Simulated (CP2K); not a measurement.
Ni:

```
Ni
1.0
     2.45730    0.00000    0.00000
     1.22865    2.12808    0.00000
     1.22865    0.70936    2.00638
Ni
1
Direct
  0.00000 0.00000 0.00000
```

Base run:

* Program: CP2K 2026.2
* Functional: PBEsol
* Potentials or basis: GTH_POTENTIALS Ni GTH-PBE-q18; TZVP-MOLOPT-SR-GTH basis
* Density cutoff: 13606 eV
* k mesh: 13 × 13 × 13
* Occupations: fermi-dirac, width 0.05 eV
* Spin: collinear spin, ferromagnetic start
* Starting moments: [1.0] μB

Its results: pressure -2.0 GPa; site moments Ni +0.64 μB.

**Question.** The run is repeated on the same cell with these changes: functional from PBEsol to PBE. What comes out?

**Answer.** Pressure 8.9 GPa; site moments Ni +0.64 μB.

PBE binds less tightly than PBEsol, so the same cell stands under more pressure.

Caveats: the basis of atomic orbitals isn't converged, which shifts pressures, moduli and gaps; the potentials were made for another functional, which shifts forces and pressure (some runs).

Of two timed runs behind this, the shorter took 3.4 min of wall time and the longer 3.6 min, on one thread of Arm Neoverse V2. Launch command: `OMP_NUM_THREADS=1 cp2k.psmp -i ni_charges.inp -o ni_charges.out`. The hosts were shared, so the times are rough.
